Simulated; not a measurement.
(010) slab cut from the bulk of BaTiO$_{3}$, 15 Å of vacuum:

```yaml
crystal:
  lattice:
    - [3.97239, 0.00000, 0.00000]
    - [0.00000, 5.83180, 0.00000]
    - [0.00000, 0.00000, 25.16549]
  atoms:
    - { symbol: O, position: [0.50000, 0.73477, 0.29803] }
    - { symbol: O, position: [0.50000, 0.23477, 0.30188] }
    - { symbol: Ba, position: [0.00000, 0.51160, 0.35739] }
    - { symbol: Ti, position: [0.50000, 0.02781, 0.35739] }
    - { symbol: O, position: [0.00000, 0.98729, 0.35739] }
    - { symbol: O, position: [0.50000, 0.23477, 0.41289] }
    - { symbol: O, position: [0.50000, 0.73477, 0.41675] }
    - { symbol: Ba, position: [0.00000, 0.01160, 0.47225] }
    - { symbol: Ti, position: [0.50000, 0.52781, 0.47225] }
    - { symbol: O, position: [0.00000, 0.48729, 0.47225] }
    - { symbol: O, position: [0.50000, 0.73477, 0.52775] }
    - { symbol: O, position: [0.50000, 0.23477, 0.53161] }
    - { symbol: Ba, position: [0.00000, 0.51160, 0.58711] }
    - { symbol: Ti, position: [0.50000, 0.02781, 0.58711] }
    - { symbol: O, position: [0.00000, 0.98729, 0.58711] }
    - { symbol: O, position: [0.50000, 0.23477, 0.64261] }
    - { symbol: O, position: [0.50000, 0.73477, 0.64647] }
    - { symbol: Ba, position: [0.00000, 0.01160, 0.70197] }
    - { symbol: Ti, position: [0.50000, 0.52781, 0.70197] }
    - { symbol: O, position: [0.00000, 0.48729, 0.70197] }
```

Level of theory: DFT PBE, scalar-relativistic, plane waves, PAW. Plane waves to 420 eV, a k mesh through Γ of 7×5×1 on the computed 20-atom cell and Gaussian smearing (0.05 eV); no spin polarisation. A dipole correction removes the field between periodic images along c.

This base run converges in 19 iterations with a largest force of 3.662 eV/Å and a work function of 3.12 eV on the top face.

One setting at a time is then changed, some of them on purpose to poor values; changes count from the base run, energies are extrapolated to zero smearing, γ keeps the base's bulk energy, atoms stay where they are, a change of functional drops any dispersion correction, and risky runs are capped at 50 to 100 iterations.

**Question.** What does each change do? occupations gaussian 1.5 eV; mixing β = 0.9; n_extra_bands = 30; k mesh 10×7×1; cutoff 200 eV; dipole correction along a; functional PBEsol; cutoff 300 eV.

**Answer.**
```
                     change outcome SCF iterations  ΔE (meV/atom)  Δγ (J/m²)  Δφ top (eV) largest force (eV/Å) largest change of a force (eV/Å)
occupations gaussian 1.5 eV                converged              11          -49.4     -0.342        +0.24                 3.312                             1.538
             mixing β = 0.9                converged              19            0.0      0.000         0.00                 3.662                             0.000
         n_extra_bands = 30                converged              19            0.0      0.000         0.00                 3.662                             0.000
              k mesh 10×7×1                converged              20           -0.1     -0.001        -0.01                 3.695                             0.049
              cutoff 200 eV  converged with warnings              24        +4880.9                   +0.13                 4.880                             2.716
  dipole correction along a converged with warnings              32          +84.8     +0.586                              6.459                             6.212
          functional PBEsol converged with warnings              22                                  +0.04                 3.572                             0.398
              cutoff 300 eV  converged with warnings              22         +304.9                   +0.01                 3.671                             0.296
```

Spin-orbit coupling is left out, which matters for the bands of heavy elements. Spin polarisation was left out, and a magnetic state may lie lower. Charge leaks into the vacuum, so work functions can be off.

Cost: 9 runs of about 26 core-minutes in all, on Arm Neoverse V2 (shared hosts).